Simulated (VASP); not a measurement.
# InAs (P6_3mc) in VASP: settings compared, part 2 of 2

VASP 6.6.1. Earlier steps stand in the parts before.

## Step 5: Equation of state, PBE, 29.10 Å³/atom (volume scaled by 1.02)

File INCAR:

```
SYSTEM = InAs
  ALGO = Normal
  EDIFF = 1E-7
  ENCUT = 520
  GGA = PE
  ISIF = 2
  ISMEAR = -1
  LASPH = .TRUE.
  LCHARG = .FALSE.
  LREAL = .FALSE.
  LWAVE = .FALSE.
  NBANDS = 26
  NELM = 60
  PREC = Accurate
  SIGMA = 0.05
```

File KPOINTS:

```
k-points
0
G
  7 7 4
  0 0 0
```

File POSCAR:

```
InAs
1.0
    4.3399528485      0.0000000000      0.0000000000
   -2.1699764243      3.7585094180      0.0000000000
    0.0000000000      0.0000000000      7.1357325480
In As
2 2
Direct
    0.3333333333      0.6666666667      0.0005881400
    0.6666666667      0.3333333333      0.5005881400
    0.3333333333      0.6666666667      0.3749118600
    0.6666666667      0.3333333333      0.8749118600
```

The run is started by

```sh
$ cat potpaw_PBE.64/In_d/POTCAR potpaw_PBE.64/As/POTCAR > POTCAR
$ mpirun -np 1 vasp_std > vasp.out
```

Wall time 72 s (1 thread of Intel Xeon Platinum 8559C (Emerald Rapids), shared host); peak memory 0.24 GiB.

Results (log left out):

| Quantity | Value |
| --- | --- |
| Free energy | -15.3927 eV |
| Pressure | 0.9 GPa |
| Largest force | 0.004 eV/Å |
| Band gap on the k mesh | none (metal or under the smearing width) |

## Step 6: Equation of state, PBE, 29.67 Å³/atom (volume scaled by 1.04)

File INCAR:

```
PREC = Accurate
ENCUT = 520
EDIFF = 1E-7
ISMEAR = -1
SIGMA = 0.05
LREAL = F
LASPH = T
NELM = 80
ALGO = Normal
ISIF = 2
LWAVE = F
LCHARG = F
GGA = PE
NBANDS = 26
```

File KPOINTS:

```
Automatic mesh
0
Gamma
  7 7 4
```

File POSCAR:

```
InAs
1.0
    4.3681351502      0.0000000000      0.0000000000
   -2.1840675751      3.7829160072      0.0000000000
    0.0000000000      0.0000000000      7.1820697720
In As
2 2
Direct
    0.3333333333      0.6666666667      0.0005881400
    0.6666666667      0.3333333333      0.5005881400
    0.3333333333      0.6666666667      0.3749118600
    0.6666666667      0.3333333333      0.8749118600
```

Potentials or basis: VASP PAW PBE potentials, release 64 (In_d, As).

The run is started by

```sh
$ cat potpaw_PBE.64/In_d/POTCAR potpaw_PBE.64/As/POTCAR > POTCAR
$ mpirun -np 1 vasp_std > vasp.out
```

It took 77 s on 1 thread of Intel Xeon Platinum 8559C (Emerald Rapids), shared host; peak memory 0.25 GiB.

It converged, with:

```
Free energy            : -15.3991 eV
Pressure               : -0.1 GPa
Band gap on the k mesh : none (metal or under the smearing width)
```

## Step 7: Equation of state, PBE, 30.24 Å³/atom (volume scaled by 1.06)

File INCAR:

```
SYSTEM = InAs
PREC = Accurate
ENCUT = 520
EDIFF = 1E-7
ISMEAR = -1
SIGMA = 0.05
LREAL = .FALSE.
LASPH = .TRUE.
NELM = 60
ALGO = Normal
ISIF = 2
LWAVE = .FALSE.
LCHARG = .FALSE.
GGA = PE
NBANDS = 26
```

File KPOINTS:

```
regular mesh
0
G
  7 7 4
  0 0 0
```

File POSCAR:

```
InAs
1.0
    4.3959584172      0.0000000000      0.0000000000
   -2.1979792087      3.8070116633      0.0000000000
    0.0000000000      0.0000000000      7.2278166728
In As
2 2
Direct
    0.3333333333      0.6666666667      0.0005881400
    0.6666666667      0.3333333333      0.5005881400
    0.3333333333      0.6666666667      0.3749118600
    0.6666666667      0.3333333333      0.8749118600
```

The run is started by

```sh
$ cat potpaw_PBE.64/In_d/POTCAR potpaw_PBE.64/As/POTCAR > POTCAR
$ mpirun -np 1 vasp_std > vasp.out
```

Run time: 57 s. Hardware: 1 thread of Intel Xeon Platinum 8559C (Emerald Rapids), shared host; peak memory 0.27 GiB.

Results (log left out):

* Free energy: -15.3924 eV
* Pressure: -0.9 GPa
* Largest force: 0.004 eV/Å
* Band gap on the k mesh: none (metal or under the smearing width)

## Step 8: Equation of state, PBE

Potentials or basis: VASP PAW PBE potentials, release 64 (In_d, As).

This step only gathers the single runs of the series.

Results:

```
Equilibrium volume                        : 29.65 Å³/atom
Bulk modulus at fixed shape and positions : 48 GPa
Pressure derivative of the bulk modulus   : 4.7
```

Energy against volume, from the lowest point:
```
volume (Å³/atom)  energy (meV/atom)
          26.817              49.51
          27.387              30.37
          27.958              16.33
          28.529               6.91
          29.099               1.60
          29.670               0.00
          30.240               1.69
```

Caveat: the cell was scaled at fixed shape and fractional positions, which overstates the stiffness of a crystal with free parameters, most of all of layers and chains.

## Step 9: Equation of state, PBEsol, 26.82 Å³/atom (volume scaled by 0.94)

File INCAR:

```
SYSTEM = InAs
  ALGO = Normal
  EDIFF = 1E-7
  ENCUT = 520
  GGA = PS
  ISIF = 2
  ISMEAR = -1
  LASPH = .True.
  LCHARG = .False.
  LREAL = .False.
  LWAVE = .False.
  NBANDS = 26
  NELM = 100
  PREC = Accurate
  SIGMA = 0.05
```

File KPOINTS:

```
k-points
0
Gamma
  7 7 4
  0 0 0
```

File POSCAR:

```
InAs
1.0
    4.2233872557      0.0000000000      0.0000000000
   -2.1116936279      3.6575606535      0.0000000000
    0.0000000000      0.0000000000      6.9440758818
In As
2 2
Direct
    0.3333333333      0.6666666667      0.0005881400
    0.6666666667      0.3333333333      0.5005881400
    0.3333333333      0.6666666667      0.3749118600
    0.6666666667      0.3333333333      0.8749118600
```

Potentials or basis: VASP PAW PBE potentials, release 64 (In_d, As).

The run is started by

```sh
$ cat potpaw_PBE.64/In_d/POTCAR potpaw_PBE.64/As/POTCAR > POTCAR
$ mpirun -np 1 vasp_std > vasp.out
```

It took 34 s on 1 thread of AMD EPYC 9R45 (Zen 5), shared host; peak memory 0.22 GiB.

It converged, with:

```yaml
Free_energy: -16.8864 eV
Pressure: 3.2 GPa
Largest_force: 0.019 eV/Å
Band_gap_on_the_k_mesh: none (metal or under the smearing width)
```

Caveat: the PAW data sets were made with another functional, which shifts forces and pressure a little.

## Step 10: Equation of state, PBEsol, 27.39 Å³/atom (volume scaled by 0.96)

INCAR is that of step 9.

KPOINTS is that of step 9.

File POSCAR:

```
InAs
1.0
    4.2531303995      0.0000000000      0.0000000000
   -2.1265651998      3.6833189715      0.0000000000
    0.0000000000      0.0000000000      6.9929794359
In As
2 2
Direct
    0.3333333333      0.6666666667      0.0005881400
    0.6666666667      0.3333333333      0.5005881400
    0.3333333333      0.6666666667      0.3749118600
    0.6666666667      0.3333333333      0.8749118600
```

The run is started by

```sh
$ cat potpaw_PBE.64/In_d/POTCAR potpaw_PBE.64/As/POTCAR > POTCAR
$ mpirun -np 1 vasp_std > vasp.out
```

Wall time 34 s (1 thread of AMD EPYC 9R45 (Zen 5), shared host); peak memory 0.22 GiB.

Results (log left out):

- Free energy: -16.9228 eV
- Pressure: 1.8 GPa
- Largest force: 0.014 eV/Å
- Band gap on the k mesh: none (metal or under the smearing width)

Caveat: the PAW data sets were made with another functional, which shifts forces and pressure a little.

## Step 11: Equation of state, PBEsol, 27.96 Å³/atom (volume scaled by 0.98)

INCAR is that of step 10.

KPOINTS is that of step 10.

File POSCAR:

```
InAs
1.0
    4.2824632602      0.0000000000      0.0000000000
   -2.1412316301      3.7087219741      0.0000000000
    0.0000000000      0.0000000000      7.0412084043
In As
2 2
Direct
    0.3333333333      0.6666666667      0.0005881400
    0.6666666667      0.3333333333      0.5005881400
    0.3333333333      0.6666666667      0.3749118600
    0.6666666667      0.3333333333      0.8749118600
```

The run is started by

```sh
$ cat potpaw_PBE.64/In_d/POTCAR potpaw_PBE.64/As/POTCAR > POTCAR
$ mpirun -np 1 vasp_std > vasp.out
```

Wall time 36 s (1 thread of AMD EPYC 9R45 (Zen 5), shared host); peak memory 0.22 GiB.

It converged, with:

```yaml
Free_energy: -16.9402 eV
Pressure: 0.6 GPa
Largest_force: 0.008 eV/Å
Band_gap_on_the_k_mesh: none (metal or under the smearing width)
```

Caveat: the PAW data sets were made with another functional, which shifts forces and pressure a little.

## Step 12: Equation of state, PBEsol, 29.10 Å³/atom (volume scaled by 1.02)

INCAR is that of step 11.

KPOINTS is that of step 11.

File POSCAR:

```
InAs
1.0
    4.3399528485      0.0000000000      0.0000000000
   -2.1699764243      3.7585094180      0.0000000000
    0.0000000000      0.0000000000      7.1357325480
In As
2 2
Direct
    0.3333333333      0.6666666667      0.0005881400
    0.6666666667      0.3333333333      0.5005881400
    0.3333333333      0.6666666667      0.3749118600
    0.6666666667      0.3333333333      0.8749118600
```

Potentials or basis: VASP PAW PBE potentials, release 64 (In_d, As).

The run is started by

```sh
$ cat potpaw_PBE.64/In_d/POTCAR potpaw_PBE.64/As/POTCAR > POTCAR
$ mpirun -np 1 vasp_std > vasp.out
```

It took 36 s on 1 thread of AMD EPYC 9R45 (Zen 5), shared host; peak memory 0.22 GiB.

The run converged. Its results:

| Item | Value |
| --- | --- |
| Free energy | -16.9260 eV |
| Pressure | -1.6 GPa |
| Band gap on the k mesh | none (metal or under the smearing width) |

Caveat: the PAW data sets were made with another functional, which shifts forces and pressure a little.

## Step 13: Equation of state, PBEsol, 29.67 Å³/atom (volume scaled by 1.04)

INCAR is that of step 12.

KPOINTS is that of step 12.

File POSCAR:

```
InAs
1.0
    4.3681351502      0.0000000000      0.0000000000
   -2.1840675751      3.7829160072      0.0000000000
    0.0000000000      0.0000000000      7.1820697720
In As
2 2
Direct
    0.3333333333      0.6666666667      0.0005881400
    0.6666666667      0.3333333333      0.5005881400
    0.3333333333      0.6666666667      0.3749118600
    0.6666666667      0.3333333333      0.8749118600
```

The run is started by

```sh
$ cat potpaw_PBE.64/In_d/POTCAR potpaw_PBE.64/As/POTCAR > POTCAR
$ mpirun -np 1 vasp_std > vasp.out
```

It took 37 s on 1 thread of AMD EPYC 9R45 (Zen 5), shared host; peak memory 0.22 GiB.

The run converged. Its results:

```
Free energy            : -16.8979 eV
Pressure               : -2.4 GPa
Largest force          : 0.006 eV/Å
Band gap on the k mesh : none (metal or under the smearing width)
```

Caveat: the PAW data sets were made with another functional, which shifts forces and pressure a little.

## Step 14: Equation of state, PBEsol, 30.24 Å³/atom (volume scaled by 1.06)

INCAR is that of step 13.

KPOINTS is that of step 13.

File POSCAR:

```
InAs
1.0
    4.3959584172      0.0000000000      0.0000000000
   -2.1979792087      3.8070116633      0.0000000000
    0.0000000000      0.0000000000      7.2278166728
In As
2 2
Direct
    0.3333333333      0.6666666667      0.0005881400
    0.6666666667      0.3333333333      0.5005881400
    0.3333333333      0.6666666667      0.3749118600
    0.6666666667      0.3333333333      0.8749118600
```

The run is started by

```sh
$ cat potpaw_PBE.64/In_d/POTCAR potpaw_PBE.64/As/POTCAR > POTCAR
$ mpirun -np 1 vasp_std > vasp.out
```

Run time: 49 s. Hardware: 1 thread of AMD EPYC 9R45 (Zen 5), shared host; peak memory 0.25 GiB.

Results (log left out):

* Free energy: -16.8578 eV
* Pressure: -3.2 GPa
* Largest force: 0.010 eV/Å
* Band gap on the k mesh: none (metal or under the smearing width)

Caveat: the PAW data sets were made with another functional, which shifts forces and pressure a little.

## Step 15: Equation of state, PBEsol

Potentials or basis: VASP PAW PBE potentials, release 64 (In_d, As).

No new run: the results of the series are fitted here.

Results:

```yaml
Equilibrium_volume: 28.26 Å³/atom
Bulk_modulus_at_fixed_shape_and_positions: 55 GPa
Pressure_derivative_of_the_bulk_modulus: 4.7
```

Energy against volume, from the lowest point:
```csv
volume (Å³/atom),energy (meV/atom)
26.817,13.57
27.387,4.47
27.958,0.11
28.529,0.00
29.099,3.66
29.670,10.70
30.240,20.71
```

Caveat: the cell was scaled at fixed shape and fractional positions, which overstates the stiffness of a crystal with free parameters, most of all of layers and chains; the PAW data sets were made with another functional, which shifts forces and pressure a little.
